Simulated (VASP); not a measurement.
## GeSe: single point with PBE

Crystal: GeSe.

```
Se Ge
1.0
     0.00000    2.80845    2.80845
     2.80845    0.00000    2.80845
     2.80845    2.80845    0.00000
Se Ge
1 1
Direct
  0.50000 0.50000 0.50000
  0.00000 0.00000 0.00000
```

Measurements of this composition are mostly on another form, of space group No. 62.

```yaml
Program: VASP 6.6.1
Task: single point
Functional: PBE
Potentials_or_basis: VASP PAW PBE potentials, release 64 (Se, Ge_d)
Cutoff: 520 eV
k_mesh: 4 × 4 × 4
Occupations: fermi-dirac, width 0.03 eV
Spin: no spin polarisation
Dipole_correction: no
Further_INCAR_settings: ALGO = Fast; EDIFF = 1e-06; NBANDS = 17
```

The pressure is 0.2 GPa. The band gap on the k mesh is 0.13 eV, direct.

Levels at points of the mesh, in eV from the valence-band top:
```csv
k point,band 8,band 9,band 10,band 11,band 12,band 13
"(0.00, 0.00, 0.00)",-2.36,-2.36,-2.36,4.05,4.05,4.05
"(0.50, 0.00, 0.00)",-2.12,-2.12,0.00,0.13,0.61,0.61
"(0.50, 0.50, 0.00)",-6.43,-4.21,-4.21,2.79,5.60,5.60
```

It took 10 s on 1 thread of Intel(R) Xeon(R) Platinum 8259CL CPU @ 2.50GHz (Skylake/Cascade Lake) (shared host), peak memory 0.16 GiB.

Caveat: the k mesh is coarse (spacing up to 0.48 Å⁻¹), so the values aren't converged. A k mesh can miss the band edges.
